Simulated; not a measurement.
# CSO: how the settings move a single-point run

Question: which choices in the input matter for CSO?

Method: reference: DFT, PBE, norm-conserving pseudopotentials, the program's default files, scalar-relativistic.

2 further runs of the same task are left out: 2 that didn't finish.

## Step 1: The starting structure

Symmetry: R3m, No. 160, trigonal system. Conventional cell: a = 6.588 Å, b = 6.588 Å, c = 6.071 Å, α = 90.00°, β = 90.00°, γ = 120.00°. C (site symmetry 3m) has 1 O at 1.24 Å as nearest neighbours. S (site symmetry 3m) has 1 C at 1.53 Å as nearest neighbours. O (site symmetry 3m) has 1 C at 1.24 Å as nearest neighbours.

Structure file:

```xyz
3
Lattice="3.2940 1.9018 2.0235 -3.2940 1.9018 2.0235 0.0000 -3.8036 2.0235" Properties=species:S:1:pos:R:3 pbc="T T T"
C     0.0000    0.0000    4.8131
S     0.0000    0.0000    3.2842
O     0.0000    0.0000    6.0483
```

## Step 2: Reference

Input file input.yaml:

```yaml
crystal:
  lattice:
    - [3.2939890256, 1.9017854506, 2.0235195782]
    - [-3.2939890256, 1.9017854506, 2.0235195782]
    - [0.0, -3.8035709013, 2.0235195782]
  atoms:
    - { symbol: C, position: [0.79285825, 0.79285825, 0.79285825] }
    - { symbol: S, position: [0.541004, 0.541004, 0.541004] }
    - { symbol: O, position: [0.99633775, 0.99633775, 0.99633775] }
kpoints:
  mp_grid: { grid: [6, 6, 6] }
scf:
  occupations: { method: fermi_dirac, width: 0.03 }
hamiltonian:
  xc: pbe
  pseudopotentials: { kind: nc }
output:
  forces: true
  stress: true
  eigenvalues: true
  populations: true
```

Command:

```bash
dft run input.yaml --threads 1 --pin off --max-ram 3072MiB --backend cpu --events-out ev --progress --plain --runs-dir out
```

## Step 3: Changed: occupations.width 0.005, lower_state_search off

input.yaml, as its differences from that of step 2:

```diff
@@ -12,3 +12,4 @@
 scf:
-  occupations: { method: fermi_dirac, width: 0.03 }
+  occupations: { method: fermi_dirac, width: 0.005 }
+  lower_state_search: "off"
 hamiltonian:
```

**Question.** What will these runs give? Wanted: for each run, ending; energy change; pressure; gap; force.

As calculated:

```tsv
run	ending	energy change	pressure (GPa)	gap (eV)	force (eV/Å)	cycles	time
reference	converged	0	-2.4	4.87	6.12	9	14 s
1: occupations.width 0.005, lower_state_search off	converged	0.0 meV/atom (σ→0)	-2.4	4.87	6.12	9	14 s
```

Residual by cycle in the longest SCF loop of each run; runs are numbered as in the table. The quantity is the density residual dr2, in eV.

```tsv
cycle	reference	run 1
1	2.61	2.61
2	0.983	0.983
3	0.278	0.278
4	0.0412	0.0412
5	0.00696	0.00696
6	3.1e-4	3.1e-4
7	4.4e-6	4.4e-6
8	2.1e-7	2.1e-7
9	1.2e-8	1.1e-8
```

**Reading.** The changed input (smearing and search for lower states) leaves the energy the same to the digits printed.

The gaps are Kohn-Sham values of a semilocal functional, not quasiparticle or optical gaps. Such gaps usually fall short of the measured ones.

Run times: two timed runs behind this (inputs of 3 atoms) took 14 s of wall time each, on one thread of Arm Neoverse V2. The hosts were shared with other jobs. The program was a development build.
